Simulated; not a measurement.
# Two inputs for LaSc3B4O12

This input was run with an electronic-structure code:

```yaml
crystal:
  lattice:
    - [4.8118317741, 2.7781123701, 2.8394428795]
    - [-4.8118317741, 2.7781123701, 2.8394428795]
    - [0.0, -5.5562247402, 2.8394428795]
  atoms:
    - { symbol: La, position: [0.0, 0.0, 0.0] }
    - { symbol: Sc, position: [0.493745, 0.0, 0.506255] }
    - { symbol: Sc, position: [0.0, 0.506255, 0.493745] }
    - { symbol: Sc, position: [0.506255, 0.493745, 0.0] }
    - { symbol: B, position: [0.988456, 0.011544, 0.5] }
    - { symbol: B, position: [0.011544, 0.5, 0.988456] }
    - { symbol: B, position: [0.5, 0.5, 0.5] }
    - { symbol: B, position: [0.5, 0.988456, 0.011544] }
    - { symbol: O, position: [0.376438, 0.003206, 0.172923] }
    - { symbol: O, position: [0.996794, 0.623562, 0.827077] }
    - { symbol: O, position: [0.355267, 0.5, 0.644733] }
    - { symbol: O, position: [0.003206, 0.172923, 0.376438] }
    - { symbol: O, position: [0.827077, 0.996794, 0.623562] }
    - { symbol: O, position: [0.5, 0.132774, 0.867226] }
    - { symbol: O, position: [0.867226, 0.5, 0.132774] }
    - { symbol: O, position: [0.5, 0.644733, 0.355267] }
    - { symbol: O, position: [0.623562, 0.827077, 0.996794] }
    - { symbol: O, position: [0.172923, 0.376438, 0.003206] }
    - { symbol: O, position: [0.132774, 0.867226, 0.5] }
    - { symbol: O, position: [0.644733, 0.355267, 0.5] }
kpoints:
  mp_grid: { grid: [4, 4, 4] }
scf:
  occupations: { method: methfessel_paxton, width: 2.0 }
  max_iter: 80
hamiltonian:
  xc: pbe
  pseudopotentials: { kind: paw }
output:
  forces: true
  stress: true
  populations: true
  efg:
    quadrupole_moments_barn: { La: 0.206, Sc: -0.22, B: 0.04059, O: -0.02558 }
    contact_densities: true
```

```sh
dft run input.yaml --threads 1 --pin off --max-ram 2560MiB --backend cpu --events-out ev --progress --plain --runs-dir out
```

It converged. Of its output the block on the nuclei alone is shown, without the SCF iterations, energies, forces and stress (one atom of each set):

```
--- PAW observables at the nuclei: V_zz in 10²¹ V/m², potentials from the cell's mean, atoms counted from 1 ---
  atom   1  La V_zz =   -26.481800   η = 0.0000   by run symmetry: allowed   C_q = -131.9074 MHz
            electrostatic potential = -9871.382845 V   contact ρ = 2247090.672880 e/Å³
  atom   2  Sc V_zz =    -4.351320   η = 0.3946   by run symmetry: allowed   C_q = +23.1472 MHz
            electrostatic potential = -2366.914268 V   contact ρ = 48558.942835 e/Å³
  atom   5  B  V_zz =    +2.543674   η = 0.0440   by run symmetry: allowed   C_q = +2.4965 MHz
            electrostatic potential = -323.939417 V   contact ρ = 486.561488 e/Å³
  atom   7  B  V_zz =    +2.524434   η = 0.0000   by run symmetry: allowed   C_q = +2.4776 MHz
            electrostatic potential = -324.605256 V   contact ρ = 486.531611 e/Å³
  atom   9  O  V_zz =    -6.650571   η = 0.7873   by run symmetry: allowed   C_q = +4.1135 MHz
            electrostatic potential = -622.965801 V   contact ρ = 2155.430482 e/Å³
  atom  11  O  V_zz =    -6.688631   η = 0.5330   by run symmetry: allowed   C_q = +4.1371 MHz
            electrostatic potential = -623.451714 V   contact ρ = 2155.452319 e/Å³
  atom  14  O  V_zz =    -5.648648   η = 0.8861   by run symmetry: allowed   C_q = +3.4938 MHz
            electrostatic potential = -622.742623 V   contact ρ = 2155.381830 e/Å³
```

Question: Can these gradients be trusted, and how do they compare with a run on standard settings?

Answer: No. Against the standard input the change is `scf.occupations`: {method: fermi_dirac, width: 0.02} → {method: methfessel_paxton, width: 2.0}; `scf.max_iter`: not typed → 80. A site carries the number of its first atom; V_zz in 10²¹ V/m².

```tsv
site	V_zz standard	η standard	V_zz here	η here
La	-26.3	0.00	-26.5	0.00
Sc	-4.70	0.39	-4.35	0.39
B5	2.52	0.04	2.54	0.04
B7	2.53	0.00	2.52	0.00
O9	-6.16	0.84	-6.65	0.79
O11	-5.85	0.63	-6.69	0.53
O14	-5.42	0.92	-5.65	0.89
```

The largest change of V_zz is on O11, from -5.85 to -6.69. In per cent, |V_zz| changes by +1 on La, -7 on Sc, 0 to +1 on B, +4 to +14 on O (all sites that start above 0.5). SCF iterations: 8 and 12. The changed input holds a smearing of electronvolts, so its numbers aren't properties of the crystal.

On the reference run: Without spin–orbit coupling (the program notes it for La) the gradients can shift by some per cent, and by up to a factor of two, as the program warns.

Timing: of two timed runs behind this (inputs of 20 atoms), the shorter took 20 s of wall time and the longer 28 s, on one thread of Intel Xeon 6975P-C (Granite Rapids). The hosts were shared, and the program was a development build.
